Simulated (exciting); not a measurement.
Wanted: the native input for an exciting sodium run.

```
Task                                     : single point
Functional                               : PBE
Potentials or basis                      : all-electron LAPW+lo, shipped species files, valence relativity iora*
rgkmax                                   : 7.8
k mesh                                   : 7 × 7 × 4
Occupations                              : gaussian, width 0.011 eV
Spin                                     : no spin polarisation
outputlevel                              : normal
gmaxvr (cutoff of density and potential) : 14 1/bohr
lmaxapw (and lmaxmat)                    : 10
lmaxvr                                   : 8
nempty                                   : 14
Valence relativity                       : iora*
epsengy                                  : 1e-05 Ha
epspot                                   : 1e-05 Ha
maxscl                                   : 60
Muffin-tin radii                         : In 2.3, P 2.0 bohr
```

The system is InP.

```
CELL_PARAMETERS angstrom
4.16811 0.00000 0.00000
-2.08406 3.60969 0.00000
0.00000 0.00000 6.83999
ATOMIC_POSITIONS crystal
In 0.33333 0.66667 0.00020
In 0.66667 0.33333 0.50020
P 0.33333 0.66667 0.37480
P 0.66667 0.33333 0.87480
```

Measurements of this composition are mostly on another form, of space group No. 216.

These files were run (other wordings do the same):

input.xml

```xml
<input>
  <title>InP</title>
  <structure speciespath="./" tshift="false">
    <crystal scale="1">
      <basevect>7.876587591872 0.000000000000 0.000000000000</basevect>
      <basevect>-3.938293795842 6.821324949614 0.000000000000</basevect>
      <basevect>0.000000000000 0.000000000000 12.925707927460</basevect>
    </crystal>
    <species speciesfile="In.xml" rmt="2.3">
      <atom coord="0.333333333300 0.666666666700 0.000196250000"/>
      <atom coord="0.666666666700 0.333333333300 0.500196250000"/>
    </species>
    <species speciesfile="P.xml" rmt="2">
      <atom coord="0.333333333300 0.666666666700 0.374804750000"/>
      <atom coord="0.666666666700 0.333333333300 0.874804750000"/>
    </species>
  </structure>
  <groundstate do="fromscratch" ngridk="7 7 4" rgkmax="7.8" gmaxvr="14" lmaxapw="10" lmaxmat="10" lmaxvr="8" xctype="GGA_PBE" stype="Gaussian" swidth="0.00040424" nempty="14" ValenceRelativity="iora*" epsengy="1e-05" epspot="1e-05" maxscl="60" tforce="true" outputlevel="normal"/>
</input>
```

Potentials or basis: all-electron LAPW+lo, shipped species files, valence relativity iora*.

Launch:

```bash
$ OMP_NUM_THREADS=1 exciting_smp
```

Results of the run:

| Property | Result |
| --- | --- |
| Band gap on the k mesh | 0.65 eV, direct |
| All electrons inside the program's atomic spheres | In 46.69; P 12.75 (radii In 2.3, P 2.0 bohr) |

Caveat: spin-orbit coupling is left out, which moves the levels of the heavy elements.

Wall time 13 min on 1 thread of Arm Neoverse V2, on a shared host, peak memory 0.23 GiB.
